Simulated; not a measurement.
## Defect calculation, host AlAs

All numbers below come from DFT PBE, scalar-relativistic, plane waves, PAW. (420 eV cutoff, 2×2×2 k-mesh, shifted by half a step, Gaussian smearing of 0.01 eV, collinear spin)

Host crystal, relaxed:

```yaml
crystal:
  lattice:
    - [4.04165, 0.00000, 0.00000]
    - [-2.02083, 3.50017, 0.00000]
    - [0.00000, 0.00000, 6.64117]
  atoms:
    - { symbol: Al, position: [0.33333, 0.66667, 0.00070] }
    - { symbol: Al, position: [0.66667, 0.33333, 0.50070] }
    - { symbol: As, position: [0.33333, 0.66667, 0.37530] }
    - { symbol: As, position: [0.66667, 0.33333, 0.87530] }
```

Supercell of 36 atoms, rows in host cell vectors: 1 -1 1; 1 2 1; -2 -1 1. Atoms relax at the host's cell from a start displaced at random by 0.06 Å near the defect, so other minima may exist. The cell is small, so energies carry finite-size errors of tenths of an eV. The host's Kohn–Sham gap is 1.70 eV. Atoms are taken from and returned to the elements' standard states. Charged cells are corrected for image charges with the computed static dielectric tensor (mean 11.5) and aligned with the host's potential at far atoms (alignment terms reach 0.36 eV). No band-filling term is added, and the Fermi level counts from the host's valence band top.

Starting moments were lost in some runs.

The defect is an interstitial at (0.000, 0.000, 0.179) of the host cell.

```tsv
charge	E_f at the valence band top (eV)	over the neutral state (eV)	moment (μB)	largest move (Å)	atoms near the site
+1	0.81	-1.10	0.00	1.47	3 As at 2.41 Å, 3 Al at 2.54 Å
0	1.91	0.00	0.50	0.30	3 As at 2.57 Å, 3 Al at 2.72 Å, 1 Al at 2.98 Å, 2 Al at 2.99 Å
```

Among the charges computed the stable one is +1 at the valence band top, changing to 0 at 1.10 eV. In charge 0 the cell has partly filled bands: a level of the defect may be part filled, the carrier may sit in the host's bands, or levels may cross between the k points, so transitions that involve it are doubtful. Other sites of the defect weren't tried. Fractional moments come from partly filled bands of the small cell.

(1) Which element is it? Judge by the nearest distance in charge 0 and covalent radii.
A. Ba
B. Cu
C. Si
D. K
E. Hf

## Answers

(1) B. The nearest neighbour is As at 2.57 Å, and the summed covalent radii with As are 3.34 Å for Ba, 2.51 Å for Cu, 2.94 Å for Hf, 3.22 Å for K, 2.30 Å for Si, so Cu fits best. Bonds can miss such sums by a tenth of an ångström or more.

This wurtzite form isn't the usual stable structure of the compound.

Time and hardware: 6 of the runs behind this needed 1.9 s to 6.2 min of wall time each (median 11 s), on 1 to 4 threads of Intel Xeon 6975P-C (Granite Rapids) or Intel Xeon Platinum 8488C (Sapphire Rapids), where recorded. For example: PBE single point (36 atoms), 5.8 s on 4 threads; PBE relaxation (2 runs, 37 atoms), 4.2 to 6.2 min each on 4 threads. Launch command of the longest: `dft run input.yaml --threads 4 --pin off --max-ram 10240MiB --backend cpu --events-out ev --progress --plain --runs-dir out`. This isn't a like-for-like benchmark. Some machines were shared with other jobs. The program was a development build.
